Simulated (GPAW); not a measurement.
**TiSi in GPAW: convergence with density grid spacing (A)**

Crystal: TiSi.

```xyz
2
Lattice="3.7989 0.0000 0.0000 0.0000 1.8067 2.1395 0.0000 -1.8067 2.1395" Properties=species:S:1:pos:R:3 pbc="T T T"
Ti    0.0000    0.0000    0.1919
Si    1.8995    0.0000    2.3819
```

The cell comes from a database or a generator and needn't be the stable form of this composition.

```yaml
Program: GPAW 26.7.0
Task: convergence study
Functional: LDA
Potentials_or_basis: the program's PAW data sets (release 1.2.1) made for this functional
Cutoff: 600 eV
Basis: pw
Grid_spacing: 0.24 Å
k_mesh: 5 × 7 × 7
Occupations: fermi-dirac, width 0.05 eV
Spin: no spin polarisation
```

These are the settings of the first run; the series varies density grid spacing (A), with any setting tied to it.

Hardware: 1 thread of Arm Neoverse V2, on a shared host.

```csv
density grid spacing (A),"energy less the tightest run, at zero smearing (meV/atom)",pressure (GPa),SCF cycles,CPU time (s),peak memory (GiB)
0.24,1.66,-8.21,10,7.5,0.15
0.2,0.00,-7.98,10,9.3,0.15
0.17,0.00,-7.98,10,16,0.15
0.15,0.00,-7.98,10,14,0.16
0.13,0.00,-7.98,10,23,0.17
0.11,0.00,-7.98,10,34,0.19
0.09,0.00,-7.98,10,52,0.24
```

Against the tightest run, the energy stays within 1 meV/atom from 0.2 on; the pressure stays within 0.1 GPa from 0.2 on. The tightest run that finished is the yardstick and may itself not be fully converged.
